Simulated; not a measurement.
# Si, Si65 defect cell: relaxing cell and atoms, single point and relaxing the atoms, part 2 of 2

The task, for Si, Si65 defect cell: 5 runs in a chain (relaxing cell and atoms, single point and relaxing the atoms).

DFT PBE, scalar-relativistic, plane waves, PAW. Earlier steps stand in the parts before.

### 3 Single point

It takes the final geometry of step 2: a supercell is built.

input.yaml reads:

```yaml
crystal:
  lattice:
    - [10.9404338727, 0.0, 0.0]
    - [0.0, 10.9404338727, 0.0]
    - [0.0, 0.0, 10.9404338727]
  atoms:
    - { symbol: Si, position: [0.75, 0.0, 0.25] }
    - { symbol: Si, position: [0.0, 0.25, 0.25] }
    - { symbol: Si, position: [0.0, 0.0, 0.5] }
    - { symbol: Si, position: [0.25, 0.0, 0.25] }
    - { symbol: Si, position: [0.5, 0.25, 0.25] }
    - { symbol: Si, position: [0.75, 0.5, 0.25] }
    - { symbol: Si, position: [0.0, 0.75, 0.25] }
    - { symbol: Si, position: [0.5, 0.0, 0.5] }
    - { symbol: Si, position: [0.75, 0.25, 0.5] }
    - { symbol: Si, position: [0.0, 0.5, 0.5] }
    - { symbol: Si, position: [0.75, 0.0, 0.75] }
    - { symbol: Si, position: [0.0, 0.25, 0.75] }
    - { symbol: Si, position: [0.0, 0.0, 0.0] }
    - { symbol: Si, position: [0.25, 0.5, 0.25] }
    - { symbol: Si, position: [0.5, 0.75, 0.25] }
    - { symbol: Si, position: [0.25, 0.25, 0.5] }
    - { symbol: Si, position: [0.5, 0.5, 0.5] }
    - { symbol: Si, position: [0.75, 0.75, 0.5] }
    - { symbol: Si, position: [0.25, 0.0, 0.75] }
    - { symbol: Si, position: [0.5, 0.25, 0.75] }
    - { symbol: Si, position: [0.75, 0.5, 0.75] }
    - { symbol: Si, position: [0.0, 0.75, 0.75] }
    - { symbol: Si, position: [0.5, 0.0, 0.0] }
    - { symbol: Si, position: [0.75, 0.25, 0.0] }
    - { symbol: Si, position: [0.0, 0.5, 0.0] }
    - { symbol: Si, position: [0.25, 0.75, 0.5] }
    - { symbol: Si, position: [0.25, 0.5, 0.75] }
    - { symbol: Si, position: [0.5, 0.75, 0.75] }
    - { symbol: Si, position: [0.25, 0.25, 0.0] }
    - { symbol: Si, position: [0.5, 0.5, 0.0] }
    - { symbol: Si, position: [0.75, 0.75, 0.0] }
    - { symbol: Si, position: [0.25, 0.75, 0.0] }
    - { symbol: Si, position: [0.625, 0.125, 0.125] }
    - { symbol: Si, position: [0.875, 0.375, 0.125] }
    - { symbol: Si, position: [0.875, 0.125, 0.375] }
    - { symbol: Si, position: [0.125, 0.125, 0.125] }
    - { symbol: Si, position: [0.375, 0.375, 0.125] }
    - { symbol: Si, position: [0.625, 0.625, 0.125] }
    - { symbol: Si, position: [0.875, 0.875, 0.125] }
    - { symbol: Si, position: [0.375, 0.125, 0.375] }
    - { symbol: Si, position: [0.625, 0.375, 0.375] }
    - { symbol: Si, position: [0.875, 0.625, 0.375] }
    - { symbol: Si, position: [0.625, 0.125, 0.625] }
    - { symbol: Si, position: [0.875, 0.375, 0.625] }
    - { symbol: Si, position: [0.875, 0.125, 0.875] }
    - { symbol: Si, position: [0.125, 0.625, 0.125] }
    - { symbol: Si, position: [0.375, 0.875, 0.125] }
    - { symbol: Si, position: [0.125, 0.375, 0.375] }
    - { symbol: Si, position: [0.375, 0.625, 0.375] }
    - { symbol: Si, position: [0.625, 0.875, 0.375] }
    - { symbol: Si, position: [0.125, 0.125, 0.625] }
    - { symbol: Si, position: [0.375, 0.375, 0.625] }
    - { symbol: Si, position: [0.625, 0.625, 0.625] }
    - { symbol: Si, position: [0.875, 0.875, 0.625] }
    - { symbol: Si, position: [0.375, 0.125, 0.875] }
    - { symbol: Si, position: [0.625, 0.375, 0.875] }
    - { symbol: Si, position: [0.875, 0.625, 0.875] }
    - { symbol: Si, position: [0.125, 0.875, 0.375] }
    - { symbol: Si, position: [0.125, 0.625, 0.625] }
    - { symbol: Si, position: [0.375, 0.875, 0.625] }
    - { symbol: Si, position: [0.125, 0.375, 0.875] }
    - { symbol: Si, position: [0.375, 0.625, 0.875] }
    - { symbol: Si, position: [0.625, 0.875, 0.875] }
    - { symbol: Si, position: [0.125, 0.875, 0.875] }
scf:
  occupations: { method: gaussian, width: 0.01 }
output:
  forces: true
  stress: true
  eigenvalues: true
hamiltonian:
  xc: pbe
kpoints:
  mp_grid: { grid: [3, 3, 3] }
```

Launch:

```sh
$ dft run input.yaml --threads 4 --pin off --max-ram 14336MiB --backend cpu --events-out ev --progress --plain --runs-dir out
```

The program printed (excerpt; [...] marks lines left out):

```text
Warning: RAYON_NUM_THREADS=4 ignored (pool sized by the plan → 4); use --threads N
[...]
Pseudopotentials: kind: paw
Pseudopotential: Si, paw, valence charge 4, recommended cutoff 420 eV (normal), Si.paw
Functional definition: PBE
[...]
Crystal: 64 atoms, lattice volume = 1309.494 Å³
Basis set: ecut = 420 eV, 25677 PW (Γ), exchange–correlation on 150×150×150 points (8 copies of the dense FFT grid, shifted against one another)
Bands: 192, of which v1, the nominal top of the filled ones, is band 128 counted from 1 (127 counted from 0)
Symmetry: 1536 space group operations
Space group: Fd-3m (ITA 227), of the structure as read, at distance tolerance 1.1e-4 Å
k-points: 4 of 27
[...]
SCF iter   1: F=—  HF=-40691.836245 eV  |F-HF|=—  |Δ(HF+E_count)|=         —  Δρ=1.31e-3  dr2=1.51e-2  ethr=1.77e-3  ⟨swp⟩=6.2  Hψ=3552  notcnv=0  defer=76
[...]
SCF iter   6: F=-40691.844935 eV  HF=-40691.844935 eV  |F-HF|=6.18e-9  |Δ(HF+E_count)|=   2.90e-7  Δρ=1.77e-6  dr2=3.23e-8  ethr=3.91e-11  ⟨swp⟩=10.2  Hψ=2515  notcnv=0
[...]
SCF converged after 6 iterations
Free energy (F): -40691.844935 eV
[...]
E sigma→0 (E₀):  -40691.844935 eV
Fermi energy:    6.307439 eV
[...]
--- Forces (eV/Å), atoms counted from 1 ---
  atom   1  Si     0.00000000     0.00000000     0.00000000
  atom   2  Si    -0.00000000    -0.00000000    -0.00000000
  atom   3  Si     0.00000000    -0.00000000    -0.00000000
  atom   4  Si     0.00000000    -0.00000000    -0.00000000
  atom   5  Si     0.00000000     0.00000000     0.00000000
  atom   6  Si     0.00000000    -0.00000000     0.00000000
  atom   7  Si     0.00000000    -0.00000000     0.00000000
  atom   8  Si     0.00000000    -0.00000000    -0.00000000
[...]
--- Stress (GPa, compression-positive) ---
        0.001532       0.000000       0.000000
        0.000000       0.001532       0.000000
       -0.000000       0.000000       0.001532
  P = ⅓ Tr σ = 0.0015 GPa (0.015 kbar)
--- Band table (eV) ---
[...]
```

It took 25 s on 4 threads of Intel Xeon Platinum 8259CL at 2.50GHz (Skylake/Cascade Lake), shared host; peak memory 5.4 GiB.

### 4 Relaxing the atoms: Si65 defect cell

It takes the final geometry of step 3: Si added.

input.yaml, as its differences from that of step 3:

```diff
@@ -70,2 +70,3 @@
     - { symbol: Si, position: [0.125, 0.875, 0.875] }
+    - { symbol: Si, position: [0.3125, 0.3125, 0.3125] }
 scf:
@@ -74,3 +75,3 @@
   forces: true
-  stress: true
+  stress: false
   eigenvalues: true
@@ -80 +81,4 @@
   mp_grid: { grid: [3, 3, 3] }
+relax:
+  f_tol: 0.015
+  adjacent_minimum: "off"
```

Launch:

```sh
$ dft run input.yaml --threads 4 --pin off --max-ram 14336MiB --backend cpu --events-out ev --progress --plain --runs-dir out
```

The program printed (excerpt; [...] marks lines left out):

```text
Warning: RAYON_NUM_THREADS=4 ignored (pool sized by the plan → 4); use --threads N
[...]
Pseudopotentials: kind: paw
Pseudopotential: Si, paw, valence charge 4, recommended cutoff 420 eV (normal), Si.paw
Functional definition: PBE
[...]
Crystal: 65 atoms, lattice volume = 1309.494 Å³
Basis set: ecut = 420 eV, 25677 PW (Γ), exchange–correlation on 150×150×150 points (8 copies of the dense FFT grid, shifted against one another)
Bands: 195, of which v1, the nominal top of the filled ones, is band 130 counted from 1 (129 counted from 0)
Symmetry: 12 space group operations
Space group: R-3m (ITA 166), of the structure as read, at distance tolerance 1.1e-4 Å
k-points: 6 of 27
[...]
SCF iter   1: F=—  HF=-41323.267735 eV  |F-HF|=—  |Δ(HF+E_count)|=         —  Δρ=2.90e-3  dr2=2.90e-1  ethr=1.77e-3  ⟨swp⟩=6.3  Hψ=5579  notcnv=0  defer=179
[...]
    - { symbol: Si, position: [0.8738945468955932, 0.8738945468955932, 0.6250450917091539] }
    - { symbol: Si, position: [0.37484718353476726, 0.12430763330905062, 0.8735546661904493] }
    - { symbol: Si, position: [0.6264282157955019, 0.37500112621168935, 0.8742907803470903] }
    - { symbol: Si, position: [0.8738945468955932, 0.6250450917091539, 0.8738945468955932] }
    - { symbol: Si, position: [0.12430763330905062, 0.8735546661904493, 0.37484718353476726] }
    - { symbol: Si, position: [0.12634563943003133, 0.6271822355170207, 0.6271822355170207] }
    - { symbol: Si, position: [0.37500112621168935, 0.8742907803470903, 0.6264282157955019] }
    - { symbol: Si, position: [0.12430763330905062, 0.37484718353476726, 0.8735546661904493] }
    - { symbol: Si, position: [0.37500112621168935, 0.6264282157955019, 0.8742907803470903] }
    - { symbol: Si, position: [0.6250450917091539, 0.8738945468955932, 0.8738945468955932] }
    - { symbol: Si, position: [0.12439892842791486, 0.8762550255285575, 0.8762550255285575] }
    - { symbol: Si, position: [0.3125, 0.3125, 0.3125] }
```

It took 4.5 min on 4 threads of Intel Xeon Platinum 8259CL at 2.50GHz (Skylake/Cascade Lake), shared host; peak memory 6.3 GiB.

Step by step:

| step | energy from step 1 (eV/cell) | largest force component (eV/Å) |
| --- | --- | --- |
| 1 | 0.0000 | 1.9301 |
| 2 | -0.6602 | 0.8239 |
| 3 | -0.8005 | 0.0366 |
| 4 | -0.8005 | 0.0363 |
| 5 | -0.8036 | 0.0281 |
| 6 | -0.8044 | 0.0075 |
| 7 | -0.8044 | 0.0075 |

Step 1 is the start.

### 5 Relaxing the atoms

It takes the final geometry of step 3: Si added.

input.yaml, as its differences from that of step 4:

```diff
@@ -70,3 +70,3 @@
     - { symbol: Si, position: [0.125, 0.875, 0.875] }
-    - { symbol: Si, position: [0.3125, 0.3125, 0.3125] }
+    - { symbol: Si, position: [0.25, 0.25, 0.25] }
 scf:
```

Launch:

```sh
$ dft run input.yaml --threads 4 --pin off --max-ram 14336MiB --backend cpu --events-out ev --progress --plain --runs-dir out
```

The program printed (excerpt; [...] marks lines left out):

```text
Warning: RAYON_NUM_THREADS=4 ignored (pool sized by the plan → 4); use --threads N
[...]
Pseudopotentials: kind: paw
Pseudopotential: Si, paw, valence charge 4, recommended cutoff 420 eV (normal), Si.paw
Functional definition: PBE
[...]
Crystal: 65 atoms, lattice volume = 1309.494 Å³
Basis set: ecut = 420 eV, 25677 PW (Γ), exchange–correlation on 150×150×150 points (8 copies of the dense FFT grid, shifted against one another)
Bands: 195, of which v1, the nominal top of the filled ones, is band 130 counted from 1 (129 counted from 0)
Symmetry: 24 space group operations
Space group: P-43m (ITA 215), of the structure as read, at distance tolerance 1.1e-4 Å
k-points: 4 of 27 (time reversal used)
[...]
SCF iter   1: F=—  HF=-41323.621914 eV  |F-HF|=—  |Δ(HF+E_count)|=         —  Δρ=1.83e-3  dr2=1.05e-1  ethr=1.77e-3  ⟨swp⟩=6.2  Hψ=3686  notcnv=0  defer=126
[...]
    - { symbol: Si, position: [0.8748416013499114, 0.8748416013499114, 0.6251583986500888] }
    - { symbol: Si, position: [0.3761059229604747, 0.1238940770395253, 0.8739684473422983] }
    - { symbol: Si, position: [0.6263396995409521, 0.3744303224365035, 0.8736603004590479] }
    - { symbol: Si, position: [0.8748416013499114, 0.6251583986500888, 0.8748416013499114] }
    - { symbol: Si, position: [0.1238940770395253, 0.8739684473422983, 0.3761059229604747] }
    - { symbol: Si, position: [0.12556967756349655, 0.6263396995409521, 0.6263396995409521] }
    - { symbol: Si, position: [0.3744303224365035, 0.8736603004590479, 0.6263396995409521] }
    - { symbol: Si, position: [0.1238940770395253, 0.3761059229604747, 0.8739684473422983] }
    - { symbol: Si, position: [0.3744303224365035, 0.6263396995409521, 0.8736603004590479] }
    - { symbol: Si, position: [0.6251583986500888, 0.8748416013499114, 0.8748416013499114] }
    - { symbol: Si, position: [0.12556967756349655, 0.8736603004590479, 0.8736603004590479] }
    - { symbol: Si, position: [0.25, 0.25, 0.25] }
```

It took 2.9 min on 4 threads of Intel Xeon Platinum 8259CL at 2.50GHz (Skylake/Cascade Lake), shared host; peak memory 4.1 GiB.

Relaxation path:

| step | energy from step 1 (eV/cell) | largest force component (eV/Å) |
| --- | --- | --- |
| 1 | 0.0000 | 0.5676 |
| 2 | -0.3115 | 0.2329 |
| 3 | -0.3452 | 0.0356 |
| 4 | -0.3463 | 0.0036 |

Step 1 is the start.

### 6 Summary of results

What follows sums up all 2 parts.

| step | system | set | k mesh | energy above the lowest (eV) | gap on the mesh (eV) | time |
| --- | --- | --- | --- | --- | --- | --- |
| 2 | Si | A | 10×10×10 | n/a | 0.62 | 4.7 s |
| 3 | Si | B | 3×3×3 | n/a | 0.61 | 25 s |
| 4 | Si65 defect cell | C | 3×3×3 | 0.000 | 0.42 | 4.5 min |
| 5 | Si65 defect cell | C | 3×3×3 | 0.054 | 0.00 | 2.9 min |

Energies compare only among runs of one formula, size, charge, level and basis; each such set counts from its lowest member. The letters name the sets, whose settings differ as the inputs show.

| quantity | value |
| --- | --- |
| relaxed cell, step 2 (conventional) | a = 5.470 Å, b = 5.470 Å, c = 5.470 Å, α = 90.00°, β = 90.00°, γ = 90.00° |

What this shows: Measured gap of Si: 1.12 eV (indirect; 300 K; “Enhanced near-infrared absorber: two-step fabricated structured black silicon and its device application”, 2018, pmc:6179974). This calculation gives 0.61 eV (-0.51 eV). 3 values of this kind are on record (1.1 to 1.1692 eV); this one was drawn at random among those near their median. It is a Kohn-Sham gap, without temperature or zero-point motion. Semilocal functionals usually fall short of measured gaps.
